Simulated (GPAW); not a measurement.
Runs of GPAW 26.7.0 on CO2. Symmetry: I-42d, No. 122, tetragonal system. Conventional cell: a = 3.949 Å, b = 3.949 Å, c = 6.028 Å, α = 90.00°, β = 90.00°, γ = 90.00°. Around O (site symmetry 2) lie 2 C at 1.40 Å. C (site symmetry -4) has 4 O at 1.40 Å as nearest neighbours. The cell comes from a database or a generator and needn't be the stable form of this composition.

```csv
task,level,potentials or basis,cell,band path,band points,optimizer,fmax,max steps,mesh quality,gap on the mesh (eV),pressure (GPa),V0 of scaled cells (Å³/atom),B0 (GPa),largest force (eV/Å)
band structure,r2SCAN,"GPAW PAW data sets (gpaw-data 1.2.1), pw",as given,"GXYSGZS1NPY1Z,XP",100,-,-,-,not flagged,8.49,-7.5,-,-,(b)
band structure,LDA,"the program's PAW data sets (release 1.2.1) made for this functional, pw",as given,"GXYSGZS1NPY1Z,XP",100,-,-,-,not flagged,(a),-13.3,-,-,0.47
equation of state,PBEsol,"PAW data sets generated in the run's folder for this functional, pw",as given,-,-,-,-,-,coarse,-,-,7.67,276,-
equation of state,LDA,"the program's PAW data sets (release 1.2.1) made for this functional, pw",as given,-,-,-,-,-,coarse,-,-,7.47,298,-
relaxation of cell and atoms,WC,"PAW data sets generated in the run's folder for this functional, pw",relaxed,-,-,BFGS,0.02 eV/Å,100,coarse,7.65,0.1,-,-,-
```

Alike in all rows: no spin polarisation; k mesh 6 × 6 × 6; cutoff (eV) 800; smearing fermi-dirac 0.05 eV.

Q: Estimate the missing entries.

A: (a) 7.45; (b) 0.22.

Caveats: some runs use coarse meshes; the cell was scaled at fixed shape and fractional positions, which overstates the stiffness of a crystal with free parameters, most of all of layers and chains (some runs); the PAW data sets were made with another functional, which shifts forces and pressure a little (some runs); the real-space grid changes only in steps as the cell moves (some runs).

A k mesh can miss the band edges.

Runs at the PBE level aren't shown here.

Wall time of the runs with 6 atoms in the input: LDA band structure, 2.3 min; WC cell relaxation, 5.2 min; LDA equation of state, 5.4 min; PBEsol equation of state, 5.5 min; r2SCAN band structure, 6.7 min. They ran on one thread of AMD EPYC 7B13 (Zen 3) or Arm Neoverse V2. Each time covers all that its run computed. The hosts were shared, so the times are rough.
